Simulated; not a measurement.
# LaTe3 (Cmcm): zero-pressure volume and bulk modulus with PBE + D3(BJ)-ATM

An exercise on one series of results from a longer session: the logs are not shown, and one member is left open.

Method: DFT PBE + D3(BJ)-ATM, scalar-relativistic, plane waves, PAW.

2 further runs of the same task are left out: 1 that didn't finish, 1 set aside as unsound or not needed. Runs told in other sessions of the task aren't counted.

**The structure to begin with**

The structure is orthorhombic, space group Cmcm (No. 63). The conventional cell has a = 4.429 Å, b = 27.180 Å, c = 4.429 Å, α = 90.00°, β = 90.00°, γ = 90.00°. La (site symmetry m2m) has 9 Te at 3.27 to 3.42 Å in its first shell of neighbours. Around Te (site symmetry m2m) lie 4 Te at 3.13 Å and 2 La at 3.42 Å. Around Te (site symmetry m2m) lie 5 La at 3.27 to 3.37 Å.

Coordinates:

```
La Te
1.0
     2.21445  -13.59024    0.00000
     2.21445   13.59024    0.00000
     0.00000    0.00000    4.42894
La Te
2 6
Direct
  0.17076 0.82924 0.75000
  0.82924 0.17076 0.25000
  0.92501 0.07499 0.75000
  0.07499 0.92501 0.25000
  0.57510 0.42490 0.75000
  0.42490 0.57510 0.25000
  0.29462 0.70538 0.75000
  0.70538 0.29462 0.25000
```

At PBE, an earlier run found 0.33 GPa for this cell of 33.322 Å³/atom (6×6×6 mesh), metallic.

The first run:

input.yaml reads:

```yaml
crystal:
  lattice:
    - [2.2144543959, -13.5902431759, 0.0]
    - [2.2144543959, 13.5902431759, 0.0]
    - [0.0, 0.0, 4.4289422262]
  atoms:
    - { symbol: La, position: [0.1707550746, 0.8292449254, 0.75] }
    - { symbol: La, position: [0.8292449254, 0.1707550746, 0.25] }
    - { symbol: Te, position: [0.9250085073, 0.0749914927, 0.75] }
    - { symbol: Te, position: [0.0749914927, 0.9250085073, 0.25] }
    - { symbol: Te, position: [0.5750968596, 0.4249031404, 0.75] }
    - { symbol: Te, position: [0.4249031404, 0.5750968596, 0.25] }
    - { symbol: Te, position: [0.2946155001, 0.7053844999, 0.75] }
    - { symbol: Te, position: [0.7053844999, 0.2946155001, 0.25] }
basis:
  ecutwfc: 420
  ecutrho_ratio: 4
kpoints:
  mp_grid: { grid: [6, 6, 6] }
hamiltonian:
  xc: pbe
  dispersion: d3bjatm
scf:
  occupations: { method: gaussian, width: 0.05 }
output:
  forces: true
  stress: true
  eigenvalues: true
relax:
  f_tol: 0.02
  max_steps: 40
  cell: { stress_tol: 0.2, fix: [volume] }
```

Command:

```
$ dft run input.yaml --threads 8 --pin off --max-ram 12288MiB --backend cpu --events-out ev --progress --plain --runs-dir out
```

Steps of the session up to this table: At the given cell; Stepping to 32.953 Å³/atom; Stepping to 29.658 Å³/atom; Stepping to 31.470 Å³/atom; Stepping to 31.317 Å³/atom; Stepping to 31.246 Å³/atom; Volume × 0.98 of the new zero; Volume × 1.02 of the new zero; Volume × 0.96 of the new zero; Volume × 1.04 of the new zero.

One of the session's tables, all rows but one given; the rest of the session is left out.

It belongs to the step «Energy and pressure against volume». 

| volume (Å³/atom) | energy (meV/atom) | pressure (GPa) |
| --- | --- | --- |
| 29.996 | 7.20 | 1.92 |
| 30.621 | 1.74 | 0.90 |
| 31.246 | 0.00 | 0.07 |
| 31.871 | ? | ? |
| 32.496 | 5.30 | -1.25 |

Q: Estimate the row for volume (Å³/atom) = 31.871 from the others.

Worked estimate for «energy (meV/atom)». A straight line through the neighbours (31.246, 0.00) and (32.496, 5.30) gives 0.00 + (5.30 − 0.00) × (31.871 − 31.246) / (32.496 − 31.246) = 2.65; a parabola fitted to 3 rows on both sides gives 1.19.

As computed: energy (meV/atom): 1.38; pressure (GPa): -0.69. In «energy (meV/atom)» the line misses by +1.27 and the parabola by -0.19.

Timing: 11 of the runs behind this (inputs of 8 atoms) needed 20 to 60 s of wall time each (median 44 s), on 8 threads of Arm Neoverse V1. Among them: PBE fixed-volume relaxation, 43 s. The hosts were shared with other jobs. The program was a development build.
